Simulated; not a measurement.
Crystal: GaN.

```
CELL_PARAMETERS angstrom
0.00000 2.13524 2.13524
2.13524 0.00000 2.13524
2.13524 2.13524 0.00000
ATOMIC_POSITIONS crystal
Ga 0.00000 0.00000 0.00000
N 0.50000 0.50000 0.50000
```

Measurements of this composition are mostly on another form, of space group No. 186.

Base run:

```yaml
Program: an electronic-structure code
Functional: PBEsol
Potentials_or_basis: all-electron LAPW, scalar-relativistic
Cutoff: 347 eV (chosen from the basis error)
Basis_error_allowed: 0.001 eV/atom
k_mesh: 11 × 11 × 11
Occupations: fermi-dirac, width 0.05 eV
Spin: no spin polarisation
```

Its results: band gap on the k mesh 0.47 eV, indirect (least direct gap 2.37 eV); pressure -7.6 GPa.

Problem. The run is repeated on the same cell with these changes: functional from PBEsol to r2SCAN. What comes out?

Solution. Band gap on the k mesh 1.07 eV, indirect (least direct gap 2.91 eV); pressure -8.3 GPa.

r2SCAN gives the wider gap, since meta-GGAs in the generalised Kohn-Sham scheme recover part of the derivative discontinuity.

Caveats: the mesh misses the band edges, which the band path finds closer together.

Wall time of the runs with 2 atoms in the input: PBEsol band structure, 13 s; r2SCAN band structure, 16 s. They ran on one thread of Arm Neoverse V1. The times give a sense of scale, and aren't a controlled comparison. The hosts were shared, and the program was a development build.
